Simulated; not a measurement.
KFeN:

```
Fe K N
1.0
     1.54084    0.88960    5.51026
    -1.54084    0.88960    5.51026
     0.00000   -1.77921    5.51026
Fe K N
1 1 1
Direct
  0.53582 0.53582 0.53582
  0.02897 0.02897 0.02897
  0.22726 0.22726 0.22726
```

The cell comes from a database or a generator and needn't be the stable form of this composition.

Base run:

```yaml
Program: an electronic-structure code
Functional: PBE
Potentials_or_basis: built-in PAW
Cutoff: "420 eV (not typed: the program's choice for these potentials)"
k_mesh: 10 × 10 × 10
Occupations: fermi-dirac, width 0.05 eV
Spin: collinear spin, ferromagnetic start
Starting_moments: "[3.0, 0.0, 0.0] μB"
Hubbard_terms: Fe d U = 3 eV
```

Its results: band gap on the k mesh none (metal or under the smearing width); pressure 15.5 GPa; net moment 2.89 μB per cell; site moments Fe +2.47; K -0.01; N +0.04 μB; largest force 0.934 eV/Å.

Problem. The run is repeated on the same cell with these changes: hubbard terms from Fe d U = 3 eV to Fe d U = 2 eV. What comes out?

Solution. Band gap on the k mesh none (metal or under the smearing width); pressure 14.5 GPa; net moment 2.87 μB per cell; site moments Fe +2.41; K -0.01; N +0.07 μB; largest force 0.853 eV/Å.

Caveats: the magnetic or orbital state may not be the lowest; a cell with one magnetic atom can't hold antiferromagnetic order, which such compounds often take.

Time and hardware: of two timed runs behind this (PBE+U band structure; inputs of 3 atoms), the shorter needed 2.7 min of wall time and the longer 3.1 min, on 2 threads of Intel Xeon Platinum 8375C (Ice Lake). Launch command: `dft run input.yaml --threads 2 --pin off --max-ram 5632MiB --backend cpu --events-out ev --progress --plain --runs-dir out`. The hosts were shared, so the times are rough. The program was a development build.
